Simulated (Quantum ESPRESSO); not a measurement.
# MoP (P-6m2) in Quantum ESPRESSO: further runs

The runs below take MoP through phonons, with PBEsol, PBE, LDA.

Everything below comes from runs of Quantum ESPRESSO 7.5. Logs are shortened: lines on timing, memory, paths and dates and some standing lists are left out, and cuts for length are marked.

### Step 1. The structure

Symmetry: P-6m2, No. 187, hexagonal system. The conventional cell has a = 3.223 Å, b = 3.223 Å, c = 3.191 Å, α = 90.00°, β = 90.00°, γ = 120.00°. Around Mo (site symmetry -6m2) lie 6 P at 2.45 Å. P (site symmetry -6m2) is surrounded by 6 Mo at 2.45 Å.

### Step 2. Phonons, PBEsol

File pw.in:

```
&CONTROL
  calculation = 'scf'
  prefix = 'pwscf'
  outdir = './tmp'
  pseudo_dir = './pseudo'
  tprnfor = .true.
  tstress = .true.
  disk_io = 'low'
/
&SYSTEM
  ibrav = 0
  nat = 2
  ntyp = 2
  ecutwfc = 45
  ecutrho = 360
  nbnd = 16
  occupations = 'smearing'
  smearing = 'mp'
  degauss = 0.00999582
/
&ELECTRONS
  conv_thr = 4d-10
  electron_maxstep = 120
  mixing_beta = 0.5
/
ATOMIC_SPECIES
Mo    95.9500 mo_pbesol_v1.uspp.F.UPF
P     30.9738 p_pbesol_v1.5.uspp.F.UPF
CELL_PARAMETERS angstrom
   3.2230000000    0.0000000000    0.0000000000
  -1.6115000000    2.7911998764    0.0000000000
   0.0000000000    0.0000000000    3.1910000000
ATOMIC_POSITIONS crystal
Mo     0.0000000000    0.0000000000    0.0000000000
P      0.3333333333    0.6666666667    0.5000000000
K_POINTS automatic
10 10 8 0 0 0
```

File relax.in:

```
&CONTROL
  calculation = 'vc-relax'
  prefix = 'pwscf'
  outdir = './tmp'
  pseudo_dir = './pseudo'
  tprnfor = .true.
  tstress = .true.
  disk_io = 'low'
  nstep = 40
  forc_conv_thr = 0.0001
  etot_conv_thr = 1d-06
/
&SYSTEM
  ibrav = 0
  nat = 2
  ntyp = 2
  ecutwfc = 45
  ecutrho = 360
  nbnd = 16
  occupations = 'smearing'
  smearing = 'mp'
  degauss = 0.00999582
/
&ELECTRONS
  conv_thr = 4d-10
  electron_maxstep = 120
  mixing_beta = 0.5
/
&IONS
  ion_dynamics = 'bfgs'
/
&CELL
  cell_dynamics = 'bfgs'
  press = 0
  press_conv_thr = 0.2
/
ATOMIC_SPECIES
Mo    95.9500 mo_pbesol_v1.uspp.F.UPF
P     30.9738 p_pbesol_v1.5.uspp.F.UPF
CELL_PARAMETERS angstrom
   3.2230000000    0.0000000000    0.0000000000
  -1.6115000000    2.7911998764    0.0000000000
   0.0000000000    0.0000000000    3.1910000000
ATOMIC_POSITIONS crystal
Mo     0.0000000000    0.0000000000    0.0000000000
P      0.3333333333    0.6666666667    0.5000000000
K_POINTS automatic
10 10 8 0 0 0
```

File scf2.in:

```
&CONTROL
  calculation = 'scf'
  prefix = 'pwscf'
  outdir = './tmp'
  pseudo_dir = './pseudo'
  tprnfor = .true.
  tstress = .true.
  disk_io = 'low'
/
&SYSTEM
  ibrav = 0
  nat = 2
  ntyp = 2
  ecutwfc = 45
  ecutrho = 360
  nbnd = 16
  occupations = 'smearing'
  smearing = 'mp'
  degauss = 0.00999582
/
&ELECTRONS
  conv_thr = 1d-13
  electron_maxstep = 120
  mixing_beta = 0.5
  startingpot = 'file'
  startingwfc = 'file'
/
ATOMIC_SPECIES
Mo    95.9500 mo_pbesol_v1.uspp.F.UPF
P     30.9738 p_pbesol_v1.5.uspp.F.UPF
CELL_PARAMETERS angstrom
   3.2038661871    0.0000000000    0.0000000000
  -1.6019330936    2.7746295084    0.0000000000
   0.0000000000    0.0000000000    3.1705977510
ATOMIC_POSITIONS crystal
Mo     0.0000000000    0.0000000000    0.0000000000
P      0.3333333333    0.6666666667    0.5000000000
K_POINTS automatic
10 10 8 0 0 0
```

File ph.in:

```
phonons of MoP
&INPUTPH
  prefix = 'pwscf'
  outdir = './tmp'
  tr2_ph = 1d-16
  fildyn = 'dyn'
  niter_ph = 60
  alpha_mix(1) = 0.4
/
0.0000000000 0.0000000000 0.0000000000
```

File dynmat.in:

```
&INPUT
  fildyn = 'dyn'
  asr = 'crystal'
  filout = 'dynmat.disp'
  fileig = 'dynmat.eig'
/
```

Potentials or basis: GBRV 1.5 PBEsol.

On the command line:

```sh
OMP_NUM_THREADS=1 pw.x -in pw.in > pw.out
OMP_NUM_THREADS=1 pw.x -in relax.in > relax.out
OMP_NUM_THREADS=1 pw.x -in scf2.in > scf2.out
OMP_NUM_THREADS=1 ph.x -in ph.in > ph.out
OMP_NUM_THREADS=1 dynmat.x -in dynmat.in > dynmat.out
```

pw.out:

```text
This program is part of the open-source Quantum ESPRESSO suite
     for quantum simulation of materials; please cite
[... 9 lines left out ...]
     --------------------
     sticks:   dense  smooth     PW     G-vecs:    dense   smooth      PW
     Sum         925     451    151                22309     7831    1389

     Using Slab Decomposition

     bravais-lattice index     =            0
     lattice parameter (alat)  =       6.0906  a.u.
     unit-cell volume          =     193.7201 (a.u.)^3
     number of atoms/cell      =            2
     number of atomic types    =            2
     number of electrons       =        19.00
     number of Kohn-Sham states=           16
     kinetic-energy cutoff     =      45.0000  Ry
     charge density cutoff     =     360.0000  Ry
     scf convergence threshold =      4.0E-10
     mixing beta               =       0.5000
     number of iterations used =            8  plain     mixing
     Exchange-correlation= SLA  PW   PSX  PSC
                           (   1   4  10   8   0   0   0)

     celldm(1)=   6.090587  celldm(2)=   0.000000  celldm(3)=   0.000000
     celldm(4)=   0.000000  celldm(5)=   0.000000  celldm(6)=   0.000000

     crystal axes: (cart. coord. in units of alat)
               a(1) = (   1.000000   0.000000   0.000000 )
               a(2) = (  -0.500000   0.866025   0.000000 )
               a(3) = (   0.000000   0.000000   0.990071 )

     reciprocal axes: (cart. coord. in units 2 pi/alat)
               b(1) = (  1.000000  0.577350 -0.000000 )
               b(2) = (  0.000000  1.154701  0.000000 )
               b(3) = (  0.000000 -0.000000  1.010028 )

     PseudoPot. # 1 for Mo read from file:
     mo_pbesol_v1.uspp.F.UPF
     Pseudo is Ultrasoft + core correction, Zval = 14.0
     Generated by new atomic code, or converted to UPF format
     Using radial grid of  889 points,  6 beta functions with:
                l(1) =   0
                l(2) =   0
                l(3) =   1
                l(4) =   1
                l(5) =   2
                l(6) =   2
     Q(r) pseudized with  6 coefficients,  rinner =    1.000   1.000   1.000
                                                       1.000   1.000

     PseudoPot. # 2 for P  read from file:
     p_pbesol_v1.5.uspp.F.UPF
     Pseudo is Ultrasoft + core correction, Zval =  5.0
     Generated by new atomic code, or converted to UPF format
     Using radial grid of  903 points,  6 beta functions with:
                l(1) =   0
                l(2) =   0
                l(3) =   1
                l(4) =   1
                l(5) =   2
                l(6) =   2
     Q(r) pseudized with  8 coefficients,  rinner =    1.300   1.300   1.300
                                                       1.300   1.300

     atomic species   valence    mass     pseudopotential
     Mo               14.00    95.95000     Mo( 1.00)
     P                 5.00    30.97380     P ( 1.00)

     12 Sym. Ops. (no inversion) found

   Cartesian axes

     site n.     atom                  positions (alat units)
         1        Mo     tau(   1) = (   0.0000000   0.0000000   0.0000000  )
         2        P      tau(   2) = (  -0.0000000   0.5773503   0.4950357  )

     number of k points=    70  Methfessel-Paxton smearing, width (Ry)=  0.0100
                       cart. coord. in units 2pi/alat
        k(    1) = (   0.0000000   0.0000000   0.0000000), wk =   0.0025000
        k(    2) = (   0.0000000   0.0000000   0.1262535), wk =   0.0050000
        k(    3) = (   0.0000000   0.0000000   0.2525071), wk =   0.0050000
        k(    4) = (   0.0000000   0.0000000   0.3787606), wk =   0.0050000
        k(    5) = (   0.0000000   0.0000000  -0.5050141), wk =   0.0025000
        k(    6) = (   0.0000000   0.1154701   0.0000000), wk =   0.0150000
[... 62 lines left out ...]
        k(   69) = (   0.3000000   0.5196152   0.3787606), wk =   0.0300000
        k(   70) = (   0.3000000   0.5196152  -0.5050141), wk =   0.0150000

     Dense  grid:    22309 G-vectors     FFT dimensions: (  40,  40,  40)

     Smooth grid:     7831 G-vectors     FFT dimensions: (  25,  25,  25)

     Initial potential from superposition of free atoms

     starting charge      18.9989, renormalised to      19.0000
     Starting wfcs are   17 randomized atomic wfcs

     Self-consistent Calculation

     iteration #  1     ecut=    45.00 Ry     beta= 0.50
     Davidson diagonalization with overlap
     ethr =  1.00E-02,  avg # of iterations =  4.1

     Threshold (ethr) on eigenvalues was too large:
     Diagonalizing with lowered threshold

     Davidson diagonalization with overlap
     ethr =  1.16E-04,  avg # of iterations =  4.0

     total energy              =    -154.92897232 Ry
     estimated scf accuracy    <       0.02469874 Ry

     iteration #  2     ecut=    45.00 Ry     beta= 0.50
     Davidson diagonalization with overlap
     ethr =  1.30E-04,  avg # of iterations =  1.8

     total energy              =    -154.93016126 Ry
     estimated scf accuracy    <       0.00605145 Ry

     iteration #  3     ecut=    45.00 Ry     beta= 0.50
     Davidson diagonalization with overlap
     ethr =  3.18E-05,  avg # of iterations =  2.0

     total energy              =    -154.93099015 Ry
     estimated scf accuracy    <       0.00178471 Ry

     iteration #  4     ecut=    45.00 Ry     beta= 0.50
     Davidson diagonalization with overlap
     ethr =  9.39E-06,  avg # of iterations =  3.0

     total energy              =    -154.93123146 Ry
     estimated scf accuracy    <       0.00003917 Ry

     iteration #  5     ecut=    45.00 Ry     beta= 0.50
     Davidson diagonalization with overlap
     ethr =  2.06E-07,  avg # of iterations =  5.1

     total energy              =    -154.93125960 Ry
     estimated scf accuracy    <       0.00000110 Ry

     iteration #  6     ecut=    45.00 Ry     beta= 0.50
     Davidson diagonalization with overlap
     ethr =  5.79E-09,  avg # of iterations =  4.4

     total energy              =    -154.93126039 Ry
     estimated scf accuracy    <       0.00000007 Ry

     iteration #  7     ecut=    45.00 Ry     beta= 0.50
     Davidson diagonalization with overlap
     ethr =  3.80E-10,  avg # of iterations =  2.6

     total energy              =    -154.93126040 Ry
     estimated scf accuracy    <          4.2E-09 Ry

     iteration #  8     ecut=    45.00 Ry     beta= 0.50
     Davidson diagonalization with overlap
     ethr =  2.20E-11,  avg # of iterations =  3.3

     End of self-consistent calculation

          k = 0.0000 0.0000 0.0000 (   997 PWs)   bands (ev):

   -43.8565 -18.0364 -17.8154 -17.8154   3.3477  13.0526  13.9700  13.9700
    16.5702  17.5485  17.5485  21.4083  21.4083  22.7678  26.1923  26.1926

          k = 0.0000 0.0000 0.1263 (  1003 PWs)   bands (ev):

   -43.8535 -18.0808 -17.8117 -17.8117   3.6006  12.7279  14.0869  14.0869
    16.4964  16.9710  16.9710  21.7960  21.7960  22.9777  26.0336  26.0336

          k = 0.0000 0.0000 0.2525 (   985 PWs)   bands (ev):

   -43.8462 -18.1866 -17.8024 -17.8024   4.3019  11.6123  14.3776  14.3776
    16.0556  16.0556  16.9410  21.5483  21.5483  23.5239  27.0282  27.0282

          k = 0.0000 0.0000 0.3788 (  1003 PWs)   bands (ev):

   -43.8389 -18.2908 -17.7932 -17.7932   5.2457  10.1734  14.5807  14.5807
    15.5856  15.5856  17.9679  20.6536  20.6536  24.3122  27.3788  29.2975

          k = 0.0000 0.0000-0.5050 (   996 PWs)   bands (ev):

   -43.8359 -18.3333 -17.7893 -17.7893   5.8112   9.4087  14.5553  14.5553
    15.5860  15.5860  18.5873  20.2134  20.2134  25.1204  25.8733  30.2869

          k = 0.0000 0.1155 0.0000 (   995 PWs)   bands (ev):

   -43.8534 -18.0318 -17.8492 -17.8232   3.5316  12.9457  13.8193  14.1284
    15.7145  17.4743  18.5446  20.6653  21.0579  23.3957  25.6985  26.7998
[... 76 lines left out ...]
          k = 0.0000 0.4619 0.1263 (   988 PWs)   bands (ev):

   -43.8238 -18.1214 -18.0339 -17.8836   5.7097  10.4801  12.9253  14.3677
    14.9302  17.4772  19.1847  19.7190  20.9704  24.7023  25.5059  28.6326

          k = 0.0000 0.4619 0.2525 (   985 PWs)   bands (ev):

   -43.8169 -18.1308 -18.1039 -17.8733   5.9210  10.6239  12.5977  13.8968
    15.1157  17.9252  18.6568  20.8977  21.0906  23.8031  26.0925  28.8620

          k = 0.0000 0.4619 0.3788 (   980 PWs)   bands (ev):

   -43.8100 -18.2242 -18.0883 -17.8630   6.0917  10.8541  12.4071  13.2044
    15.5978  18.1651  18.5773  21.0323  22.6747  22.8789  25.1633  27.3264

          k = 0.0000 0.4619-0.5050 (   974 PWs)   bands (ev):

   -43.8071 -18.2628 -18.0816 -17.8587   6.1478  11.0509  12.2328  12.9640
    15.7086  18.2500  19.1190  20.4557  23.2244  23.6496  24.0467  26.2431

          k = 0.0000-0.5774 0.0000 (   986 PWs)   bands (ev):

   -43.8235 -18.1600 -17.9895 -17.8954   6.0033   9.9986  13.3370  13.5044
    16.0099  16.8476  18.9899  19.6312  21.9143  23.3491  25.5883  28.9988

          k = 0.0000-0.5774 0.1263 (   982 PWs)   bands (ev):

   -43.8206 -18.1530 -18.0291 -17.8911   6.0629  10.0686  12.8040  14.3201
    14.9306  17.8760  19.3247  19.3595  21.2196  23.9784  25.7913  28.4666

          k = 0.0000-0.5774 0.2525 (   988 PWs)   bands (ev):

   -43.8138 -18.1362 -18.1236 -17.8807   6.1649  10.2864  12.5582  13.8118
    15.2761  18.4669  18.6728  20.6836  20.8534  23.7119  25.8701  28.5408

          k = 0.0000-0.5774 0.3788 (   976 PWs)   bands (ev):

   -43.8069 -18.2171 -18.1187 -17.8703   6.2029  10.7220  12.3103  13.0914
    15.9889  18.6139  18.6546  20.8340  22.5321  22.9080  24.2692  27.1093

          k = 0.0000-0.5774-0.5050 (   960 PWs)   bands (ev):

   -43.8040 -18.2553 -18.1115 -17.8659   6.1999  11.1253  11.9774  12.8441
    16.2051  18.7113  19.1001  20.8174  22.2989  23.4348  23.9744  25.5366

          k = 0.1000 0.1732 0.0000 (   985 PWs)   bands (ev):

   -43.8476 -18.0237 -17.9074 -17.8395   3.8849  12.5212  13.8434  14.3956
    14.9748  17.3077  19.5780  19.7773  20.4691  24.4279  25.5465  27.6823

          k = 0.1000 0.1732 0.1263 (   993 PWs)   bands (ev):

   -43.8447 -18.0671 -17.9026 -17.8355   4.1072  12.5874  13.4768  14.2972
    15.0301  16.7446  18.9832  20.4780  21.1274  24.5982  25.5775  27.1453

          k = 0.1000 0.1732 0.2525 (   993 PWs)   bands (ev):

   -43.8375 -18.1701 -17.8911 -17.8259   4.7099  11.8401  13.3230  14.2727
    15.2500  16.1053  18.3167  20.8466  21.8085  25.3101  25.5897  27.1006

          k = 0.1000 0.1732 0.3788 (   995 PWs)   bands (ev):

   -43.8304 -18.2711 -17.8798 -17.8163   5.4746  10.5835  13.6832  14.1193
    15.1940  16.1256  18.4333  20.1720  21.6126  25.9799  27.0101  27.5122

          k = 0.1000 0.1732-0.5050 (  1006 PWs)   bands (ev):

   -43.8274 -18.3126 -17.8752 -17.8124   5.8891   9.9876  13.7453  14.1247
    15.1201  16.2235  18.8012  19.7307  21.3409  26.3877  26.7997  28.6266

          k = 0.1000 0.2887 0.0000 (   994 PWs)   bands (ev):
[... 154 lines left out ...]
          k = 0.3000 0.5196 0.1263 (   983 PWs)   bands (ev):

   -43.8171 -18.0828 -18.0236 -18.0083   6.3806  10.9175  11.9414  13.1265
    15.5902  17.5995  18.3014  18.8127  23.2556  26.4099  26.6482  28.4281

          k = 0.3000 0.5196 0.2525 (   993 PWs)   bands (ev):

   -43.8103 -18.1173 -18.0671 -17.9956   6.4152  11.0559  12.0769  12.4413
    15.5962  18.4296  19.1578  19.8028  22.2968  24.4434  26.0889  28.3289

          k = 0.3000 0.5196 0.3788 (   982 PWs)   bands (ev):

   -43.8035 -18.2093 -18.0514 -17.9827   6.4364  10.6509  11.7383  13.3413
    15.7770  18.7809  20.1509  20.6687  21.8623  22.6382  24.3271  27.6061

          k = 0.3000 0.5196-0.5050 (   980 PWs)   bands (ev):

   -43.8007 -18.2470 -18.0449 -17.9774   6.4409  10.4856  11.5356  13.9915
    15.8514  18.8642  20.5445  20.8134  21.7060  22.8472  22.8738  27.2217

     the Fermi energy is    17.2443 ev

!    total energy              =    -154.93126040 Ry
     estimated scf accuracy    <          7.3E-11 Ry
     smearing contrib. (-TS)   =       0.00007834 Ry
     internal energy E=F+TS    =    -154.93133874 Ry

     The total energy is F=E-TS. E is the sum of the following terms:
     one-electron contribution =     -27.96169591 Ry
     hartree contribution      =      24.76475797 Ry
     xc contribution           =     -25.31674922 Ry
     ewald contribution        =    -126.41765158 Ry

     convergence has been achieved in   8 iterations

     Forces acting on atoms (cartesian axes, Ry/au):

     atom    1 type  1   force =     0.00000000    0.00000000    0.00000000
     atom    2 type  2   force =    -0.00000000   -0.00000000    0.00000000

     Total force =     0.000000     Total SCF correction =     0.000000

     Computing stress (Cartesian axis) and pressure

          total   stress  (Ry/bohr**3)                   (kbar)     P=      -43.04
  -0.00026449  -0.00000000   0.00000000          -38.91       -0.00        0.00
  -0.00000000  -0.00026449  -0.00000000           -0.00      -38.91       -0.00
   0.00000000  -0.00000000  -0.00034875            0.00       -0.00      -51.30

=------------------------------------------------------------------------------=
   JOB DONE.
=------------------------------------------------------------------------------=
```

It took 5.5 min on 1 thread of Arm Neoverse V1, shared host; peak memory 0.12 GiB.

Results:

```yaml
Free_energy: -2107.9534 eV
Relaxed_volume: 14.09 Å³/atom
Relaxed_cell: a = 3.204 Å, b = 3.204 Å, c = 3.171 Å, α = 90.00°, β = 90.00°, γ = 120.00°
Space_group_after_relaxing_to_0.05_Å: P-6m2 (No. 187)
Pressure_after_relaxing: 0.0 GPa
Band_gap_on_the_k_mesh: none (metal or under the smearing width)
Highest_phonon_frequency_at_Γ: 420 cm⁻¹
```

The path:
```csv
step,energy change (eV),largest force (eV/Å),pressure (GPa),volume (Å³)
1,0.0000,0.0000,-4.30,28.71
2,-0.0068,0.0000,0.98,28.08
3,-0.0071,0.0000,-0.05,28.19
4,-0.0072,0.0000,-0.02,28.19
5,-0.0072,0.0000,0.00,28.19
```

Final structure:
```
CELL_PARAMETERS angstrom
3.20387 0.00000 0.00000
-1.60193 2.77463 0.00000
0.00000 0.00000 3.17060
ATOMIC_POSITIONS crystal
Mo 0.00000 0.00000 0.00000
P 0.33333 0.66667 0.50000
```

Levels at points of the mesh, in eV from the Fermi level:
| k point | band 6 | band 7 | band 8 | band 9 | band 10 | band 11 | band 12 | band 13 | band 14 | band 15 |
| --- | --- | --- | --- | --- | --- | --- | --- | --- | --- | --- |
| (0.00, 0.00, 0.00) | -4.30 | -3.34 | -3.34 | -0.65 | 0.32 | 0.32 | 4.26 | 4.26 | 5.58 | 9.02 |
| (0.00, 0.00, -0.50) | -7.94 | -2.74 | -2.74 | -1.71 | -1.71 | 1.40 | 3.00 | 3.00 | 7.96 | 8.69 |
| (0.00, -0.50, 0.00) | -7.35 | -3.97 | -3.84 | -1.23 | -0.41 | 1.79 | 2.46 | 4.75 | 6.17 | 8.45 |
| (0.00, -0.50, -0.50) | -6.21 | -5.32 | -4.48 | -1.05 | 1.51 | 1.92 | 3.67 | 5.18 | 6.25 | 6.90 |

Phonon frequencies in cm⁻¹ (negative: imaginary):
```tsv
q point	frequencies
(0.000, 0.000, 0.000)	-3 -2 -2 411 420 420
```

Optical modes at Γ, degenerate ones joined:
| cm⁻¹ | components | symmetry | active in |
| --- | --- | --- | --- |
| 411 | 1 | A''2 | IR |
| 420 | 2 | E' | IR and Raman |

Caveat: the mesh is thin for the phonons of a metal.

(Part 1 of 3 ends here.)
